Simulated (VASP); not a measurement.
# KMgH3 in VASP: one cell, several levels of theory

What does VASP give for the known phase of KMgH3 with 5 atoms a cell, under -5.8 % shear in the xy plane, the cell held fixed? Runs: PBE, r2SCAN. The results are then set beside those of the unnamed code for the same cell.

Code: VASP 6.6.1. PAW datasets, plane waves. Calculated at 0 K for a non-magnetic cell.

### Step 1. The cell

The cell comes from an earlier relaxation with r2SCAN in another program, then strained, with the atoms relaxed again.

Space group Cmmm (No. 65), orthorhombic; conventional cell a = 5.483 Å, b = 5.808 Å, c = 3.992 Å, 12.71 Å³ an atom. Around K lie 12 H at 2.74–2.90 Å; around Mg lie 6 H at 2.00 Å; around H lie 2 Mg at 2.00 Å and 4 K at 2.82 Å; around H lie 2 Mg at 2.00 Å and 4 K at 2.74–2.90 Å.

Coordinates:

Space group Cmmm (No. 65). a = 5.483 Å, b = 5.808 Å, c = 3.992 Å, α = 90.00°, β = 90.00°, γ = 90.00°
```csv
atom,site,symmetry,x,y,z
K,2a,mmm,0.0000,0.0000,0.0000
Mg,2c,mmm,0.5000,0.0000,0.5000
H,4f,..2/m,0.2500,0.2500,0.5000
H,2b,mmm,0.5000,0.0000,0.0000
```

### Step 2. PBE at this geometry

Contents of INCAR:

```
ENCUT = 520.000000
SIGMA = 0.020000
EDIFF = 1.00e-07
GGA = PE
PREC = Accurate
IBRION = -1
ISIF = 2
ISMEAR = -1
NBANDS = 15
NELM = 120
NSW = 0
LASPH = .TRUE.
LCHARG = .FALSE.
LWAVE = .FALSE.
LREAL = .FALSE.
```

Contents of KPOINTS:

```
KPOINTS created by Atomic Simulation Environment
0
Gamma
6 6 6
0 0 0
```

Contents of KPOINTS_OPT:

```
special points
5
Reciprocal
0.0000000000 0.0000000000 0.0000000000 1
0.0000000000 0.5000000000 0.0000000000 1
0.5000000000 0.5000000000 0.0000000000 1
0.5000000000 0.5000000000 0.5000000000 1
0.0000000000 0.0000000000 0.5000000000 1
```

Contents of POSCAR:

```
K  Mg H
 1.0000000000000000
     3.9919940818000001   -0.1147698299000000    0.0000000000000000
    -0.1147698299000000    3.9919940818000001    0.0000000000000000
     0.0000000000000000    0.0000000000000000    3.9919940818000001
 K   Mg  H
   1   1   3
Cartesian
  0.0000000000000000  0.0000000000000000  0.0000000000000000
  1.9386121259500000  1.9386121259500000  1.9959970409000001
 -0.0573849149500000  1.9959970409000001  1.9959970409000001
  1.9959970409000001 -0.0573849149500000  1.9959970409000001
  1.9386121259500000  1.9386121259500000  0.0000000000000000
```

The run uses the recommended PBE PAW datasets (14 valence electrons a neutral cell).

Run with:

```bash
$ mpirun -np 1 vasp_std
```

Printed to the terminal (iteration lines stand in OSZICAR):

```text
POSCAR found type information on POSCAR K MgH
 POSCAR found :  3 types and       5 ions
 LDA part: xc-table for (Slater+PW92), standard interpolation
 POSCAR, INCAR and KPOINTS ok, starting setup
 FFT: planning ... GRIDC
 FFT: planning ... GRID_SOFT
 FFT: planning ... GRID
 WAVECAR not read
 entering main loop
 Start KPOINTS_OPT (optional k-point list driver)
k-point batch [1-5\5]
```

OSZICAR:

```text
N       E                     dE             d eps       ncg     rms          rms(c)
DAV:   1     0.542870968923E+02    0.54287E+02   -0.59201E+03  1560   0.821E+02
DAV:   2    -0.120992599338E+02   -0.66386E+02   -0.62486E+02  2008   0.201E+02
DAV:   3    -0.149844202835E+02   -0.28852E+01   -0.28755E+01  2229   0.334E+01
DAV:   4    -0.150910735164E+02   -0.10665E+00   -0.10662E+00  2159   0.535E+00
DAV:   5    -0.150921317188E+02   -0.10582E-02   -0.10582E-02  2203   0.579E-01    0.632E+00
DAV:   6    -0.142384881740E+02    0.85364E+00   -0.41359E-01  2078   0.365E+00    0.400E+00
DAV:   7    -0.139614420200E+02    0.27705E+00   -0.65877E-01  2078   0.407E+00    0.138E+00
DAV:   8    -0.139708920068E+02   -0.94500E-02   -0.46952E-02  1845   0.151E+00    0.218E-01
DAV:   9    -0.139720722038E+02   -0.11802E-02   -0.26695E-03  2152   0.307E-01    0.132E-01
DAV:  10    -0.139720784500E+02   -0.62462E-05   -0.24862E-04  1911   0.826E-02    0.252E-02
DAV:  11    -0.139720793089E+02   -0.85880E-06   -0.22064E-05  2149   0.229E-02    0.577E-03
DAV:  12    -0.139720810127E+02   -0.17039E-05   -0.34811E-06  1917   0.129E-02    0.301E-03
DAV:  13    -0.139720810172E+02   -0.45051E-08   -0.13555E-07  2100   0.212E-03
   1 F= -.13972081E+02 E0= -.13972081E+02  d E =-.225859E-11
       N       E                     dE             ncg
DAV:   1     0.102429876006E+04   -0.20320E+04      150
DAV:   2     0.700462453828E+03   -0.32384E+03      199
DAV:   3     0.686560929194E+03   -0.13902E+02      223
DAV:   4     0.686063211634E+03   -0.49772E+00      210
DAV:   5     0.686056942035E+03   -0.62696E-02      216
DAV:   6     0.686056918367E+03   -0.23667E-04      185
DAV:   7     0.686056917838E+03   -0.52938E-06      246
DAV:   8     0.686056917836E+03   -0.23634E-08      138
```

The lines after F= are the extra pass for the points of KPOINTS_OPT, at fixed density; their E is not a total energy.

From OUTCAR:

```text
k-points           NKPTS =     52   k-points in BZ     NKDIM =     52   number of bands    NBANDS=     15

   NELECT =      14.0000    total number of electrons

   dimension x,y,z NGX =    30 NGY =   30 NGZ =   30
   dimension x,y,z NGXF=    60 NGYF=   60 NGZF=   60

  energy-cutoff  :      520.00
  volume of cell :       63.56
      direct lattice vectors                 reciprocal lattice vectors
     3.991994082 -0.114769830  0.000000000     0.250708600  0.007207872  0.000000000
    -0.114769830  3.991994082  0.000000000     0.007207872  0.250708600  0.000000000
     0.000000000  0.000000000  3.991994082     0.000000000  0.000000000  0.250501373

 k-points in reciprocal lattice and weights: KPOINTS created by Atomic Simulation Env
   0.00000000  0.00000000  0.00000000       0.005
   0.16666667  0.00000000  0.00000000       0.019
   0.33333333 -0.00000000  0.00000000       0.019
   0.50000000  0.00000000  0.00000000       0.009
   0.16666667  0.16666667  0.00000000       0.009
   0.33333333  0.16666667  0.00000000       0.019
   0.50000000  0.16666667  0.00000000       0.019
  -0.33333333  0.16666667  0.00000000       0.019
[... 44 more k-points ...]

 E-fermi :   0.3081

 k-point     1 :       0.0000    0.0000    0.0000
  band No.  band energies     occupation
      1     -29.0479      2.00000
      2     -12.5185      2.00000
      3     -12.5070      2.00000
      4     -12.4914      2.00000
      5      -5.6646      2.00000
      6      -0.6222      2.00000
      7      -0.5884      2.00000
      8       5.7963      0.00000
      9       5.7977      0.00000
     10       5.8285      0.00000
     11       7.9387      0.00000
     12       8.1053      0.00000
     13       8.8695      0.00000
     14       9.1239      0.00000
     15       9.1640      0.00000

 k-point     2 :       0.1667    0.0000    0.0000
  band No.  band energies     occupation
      1     -29.0446      2.00000
      2     -12.5764      2.00000
      3     -12.5015      2.00000
      4     -12.4973      2.00000
      5      -5.3952      2.00000
      6      -1.0241      2.00000
      7      -0.5105      2.00000
      8       5.6749      0.00000
      9       5.6775      0.00000
     10       5.9771      0.00000
     11       7.3623      0.00000
     12       8.3459      0.00000
     13       8.9774      0.00000
     14       9.0819      0.00000
     15       9.1793      0.00000

 k-point     3 :       0.3333   -0.0000    0.0000
  band No.  band energies     occupation
      1     -29.0378      2.00000
      2     -12.7072      2.00000
      3     -12.4905      2.00000
      4     -12.4886      2.00000
      5      -4.6699      2.00000
      6      -2.0590      2.00000
      7      -0.2815      2.00000
      8       5.3799      0.00000
      9       5.4327      0.00000
     10       6.3430      0.00000
     11       6.7435      0.00000
     12       8.8791      0.00000
     13       9.2556      0.00000
     14       9.2964      0.00000
     15       9.3667      0.00000

 k-point     4 :       0.5000    0.0000    0.0000
  band No.  band energies     occupation
      1     -29.0345      2.00000
      2     -12.7706      2.00000
      3     -12.4850      2.00000
      4     -12.4837      2.00000
      5      -3.9639      2.00000
      6      -2.9138      2.00000
      7      -0.1522      2.00000
      8       5.2166      0.00000
      9       5.3109      0.00000
     10       5.9160      0.00000
     11       7.6000      0.00000
     12       8.7198      0.00000
     13       9.4981      0.00000
     14       9.5043      0.00000
     15       9.6898      0.00000

 k-point     5 :       0.1667    0.1667    0.0000
  band No.  band energies     occupation
      1     -29.0412      2.00000
      2     -12.5924      2.00000
      3     -12.5444      2.00000
      4     -12.4960      2.00000
      5      -5.1080      2.00000
      6      -1.1575      2.00000
      7      -0.7215      2.00000
      8       4.9964      0.00000
      9       5.6330      0.00000
     10       7.0690      0.00000
     11       7.2414      0.00000
     12       8.1141      0.00000
     13       8.3262      0.00000
     14       8.8162      0.00000
     15      10.0225      0.00000

 k-point     6 :       0.3333    0.1667    0.0000
  band No.  band energies     occupation
      1     -29.0346      2.00000
      2     -12.6980      2.00000
      3     -12.5482      2.00000
      4     -12.4852      2.00000
      5      -4.4101      2.00000
      6      -2.0136      2.00000
      7      -0.6758      2.00000
      8       5.0381      0.00000
      9       5.5672      0.00000
     10       6.0821      0.00000
     11       7.4391      0.00000
     12       7.9911      0.00000
     13       8.9035      0.00000
     14       9.8040      0.00000
     15      10.1599      0.00000

 k-point     7 :       0.5000    0.1667    0.0000
  band No.  band energies     occupation
      1     -29.0314      2.00000
      2     -12.7536      2.00000
      3     -12.5397      2.00000
      4     -12.4798      2.00000
      5      -3.8287      2.00000
      6      -2.7228      2.00000
      7      -0.5904      2.00000
      8       5.2165      0.00000
      9       5.5301      0.00000
     10       5.7848      0.00000
     11       7.1128      0.00000
     12       8.0574      0.00000
     13       9.0120      0.00000
     14      10.1741      0.00000
     15      10.7003      0.00000

 k-point     8 :      -0.3333    0.1667    0.0000
  band No.  band energies     occupation
      1     -29.0348      2.00000
      2     -12.6893      2.00000
      3     -12.5457      2.00000
      4     -12.4854      2.00000
      5      -4.5234      2.00000
      6      -1.8781      2.00000
      7      -0.6861      2.00000
      8       5.2645      0.00000
      9       5.6341      0.00000
     10       5.7219      0.00000
     11       7.6216      0.00000
     12       7.9953      0.00000
     13       8.4346      0.00000
     14       9.9282      0.00000
     15      10.2660      0.00000

[... the tables of k-points 9 to 52 left out ...]

  Total        0.3431343      0.3431343      0.3137443      0.9060768      0.0000000      0.0000000
  in kB        8.6489667      8.6489667      7.9081689     22.8383679      0.0000000      0.0000000
  external PRESSURE =       8.4020341 kB  Pullay stress =       0.0000000 kB

 POSITION                                       TOTAL-FORCE (eV/Angst)
 -----------------------------------------------------------------------------------
      0.00000      0.00000      0.00000         0.000000      0.000000      0.000000
      1.93861      1.93861      1.99600        -0.000000     -0.000000      0.000000
     -0.05738      1.99600      1.99600         0.000000      0.000000      0.000000
      1.99600     -0.05738      1.99600         0.000000      0.000000      0.000000
      1.93861      1.93861      0.00000        -0.000000      0.000000      0.000000
 -----------------------------------------------------------------------------------
    total drift:                               -0.000000      0.000000     -0.000000

  FREE ENERGIE OF THE ION-ELECTRON SYSTEM (eV)
  ---------------------------------------------------
  free  energy   TOTEN  =       -13.9720810172 eV

  energy  without entropy=      -13.9720810172  energy(sigma->0) =      -13.97208102
```

Hardware: 1 MPI rank of Intel Xeon Platinum 8488C, shared host.

The levels at the points of KPOINTS_OPT are read from vasprun.xml.

Near the gap, in eV above the top of the last filled band v; c is the band after it:

```
point    v−1      v     c   c+1
    Γ  -0.49  -0.46  5.93  5.93
    X  -2.78  -0.02  5.35  5.44
    M  -2.14  -1.73  3.68  6.38
    R  -2.13  -1.93  2.49  5.55
```

PBE gives an indirect gap of 2.49 eV, from (0.00, 0.00, 0.50) to R; the least direct gap is 4.41 eV. The pressure is 0.84 GPa; the forces vanish within 0.01 eV/Å.

(Part 1 of 2 ends here.)

Wall-clock times with 5 atoms in the input: PBE single point, 42 s; r2SCAN single point, 2.6 min. They ran on one MPI rank of Intel Xeon Platinum 8488C. The times give a sense of scale, and aren't a controlled comparison. The machines were shared with other jobs, which can slow a run.
